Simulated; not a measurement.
**W₂B: pressure against volume**

W₂B, I4/mcm, a = 5.580 Å, c = 4.790 Å. The structure is a COD entry; whether it is the stable form wasn't checked. The program: PBE, PAW, 420 eV, Γ-centred 10×10×10 mesh on 6 atoms, Gaussian smearing 0.10 eV; no spin polarisation. Shape and atoms are relaxed at each volume; pressure is positive in compression.

| V (Å³/atom) | P (GPa) |
| --- | --- |
| 10.938 | 54.65 |
| 11.311 | 37.68 |
| 11.684 | 23.12 |
| 12.057 | 10.65 |
| 12.429 | -0.01 |
| 12.802 | -9.12 |
| 13.175 | ? |
| 13.672 | -25.59 |

Question: Take V0 = 12.429 Å³/atom, count pressures from its P0 = -0.01 GPa, fit the third-order Birch–Murnaghan form to the other rows, and predict the missing pressure.

Answer: With the Eulerian strain f = ½[(V0/V)^(2/3) − 1] and y = (P − P0)/[3f(1 + 2f)^(5/2)], the form is the line y = B0 + 1.5 B0 (B0′ − 4) f. Rows (f, y): 0.04446, 331.2; 0.03243, 331.1; 0.02103, 330.7; 0.01023, 330.2; -0.00976, 326.9; -0.03078, 324.7. Means f = 0.01127, y = 329.13; Σ(Δf)² = 0.003856, ΣΔfΔy = 0.3578; the slope is their ratio. y = 328.1 + 92.78 f GPa, so B0 = 328.1 GPa and B0′ = 4 + 2 × (92.78)/(3 × 328.1) = 4.19. At V = 13.175, f = -0.01906, y = 326.33 and P = -16.94 GPa. The run gave -16.93 GPa, so the fit is 0.01 GPa too low, within the rms miss on the fitted rows (0.08 GPa).

Spin–orbit coupling is left out, which can shift energies with elements as heavy as these.

Wall times with 6 atoms in the input, where recorded: PBE fixed-volume relaxation (7 runs), 12 to 16 s each on 2 threads of Intel Xeon 6975P-C (Granite Rapids); PBE cell relaxation, 40 s on 2 threads of Arm Neoverse V2. This isn't a like-for-like benchmark. The hosts were shared, so the times are rough. The program was a development build.
